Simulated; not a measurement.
Starting structure of a cell relaxation (symmetry kept):

```cif
data_structure
_symmetry_space_group_name_H-M 'P 1'
_symmetry_Int_Tables_number 1
_cell_length_a 3.8635
_cell_length_b 3.8635
_cell_length_c 3.8635
_cell_angle_alpha 90.000
_cell_angle_beta 90.000
_cell_angle_gamma 90.000
_cell_volume 57.67
loop_
_atom_site_label
_atom_site_type_symbol
_atom_site_fract_x
_atom_site_fract_y
_atom_site_fract_z
_atom_site_occupancy
Cr1 Cr 0.00000 0.00000 0.00000 1
Re1 Re 0.00000 0.50000 0.50000 1
Re2 Re 0.50000 0.00000 0.50000 1
Re3 Re 0.50000 0.50000 0.00000 1
```

Computed with DFT PBE, scalar-relativistic, plane waves, PAW.

Settings: cutoff 420 eV, Γ-centred mesh 12×12×12 on the computed 4-atom cell, Gaussian smearing of 0.10 eV; no spin polarisation.

What does it relax to?

The volume goes down by 0.12 Å³/atom to 14.29 Å³/atom, and the energy falls by 1.1 meV/atom. Final structure:
Space group Pm-3m (No. 221). a = 3.852 Å, b = 3.852 Å, c = 3.852 Å, α = 90.00°, β = 90.00°, γ = 90.00°
| atom | site | symmetry | x | y | z |
| --- | --- | --- | --- | --- | --- |
| Cr | 1a | m-3m | 0.0000 | 0.0000 | 0.0000 |
| Re | 3c | 4/mm.m | 0.0000 | 0.5000 | 0.5000 |

Course of the relaxation (steps run on the plane waves of an earlier cell, and the basis is chosen afresh near the end, so energy and pressure can step there; trial steps that raised the energy were taken back; energies are free energies):

```
step E − E_final (meV/atom) P (GPa) V (Å³/atom)
   1                     1.1    -2.79        14.42
   2                     3.3     5.33        14.07
   3                    -0.1    -0.07        14.30
   4                    -0.1     0.00        14.29
   5                     0.0     0.00        14.29
```

Spin–orbit coupling is left out, which can shift energies with elements as heavy as these. Spin polarisation was left out, and a magnetic state may lie lower.

Cost: 1 run of about 0.75 core-minutes, on Arm Neoverse V2 (shared hosts).